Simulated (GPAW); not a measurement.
YTe, 2 atoms in the cell. Symmetry: Fm-3m, No. 225, cubic system. Conventional cell: a = 6.080 Å, b = 6.080 Å, c = 6.080 Å, α = 90.00°, β = 90.00°, γ = 90.00°. Te (site symmetry m-3m) has 6 Y at 3.04 Å as nearest neighbours. Around Y (site symmetry m-3m) lie 6 Te at 3.04 Å. 

- Program: GPAW 26.7.0
- Task: equation of state
- Functional: PBE
- Potentials or basis: GPAW PAW data sets (gpaw-data 1.2.1)
- Cutoff: 600 eV
- Basis: pw
- k mesh: 8 × 8 × 8
- Occupations: fermi-dirac, width 0.05 eV
- Spin: no spin polarisation
- Maxiter: 150
- Eos scales: [0.94, 0.96, 0.98, 1.0, 1.02, 1.04, 1.06]

Potentials or basis: GPAW PAW data sets (gpaw-data 1.2.1), pw.

Launch:

```bash
$ OMP_NUM_THREADS=1 python run.py
```

Hardware: 1 thread of Arm Neoverse V1, on a shared host.

**Question.** Estimate the wall time of this run.

**Answer.** It took 120 s on 1 thread of Arm Neoverse V1, with other jobs on the host, peak memory 0.24 GiB. Counts: scf iterations 63, plane waves 1807, bands 19, k points 29.
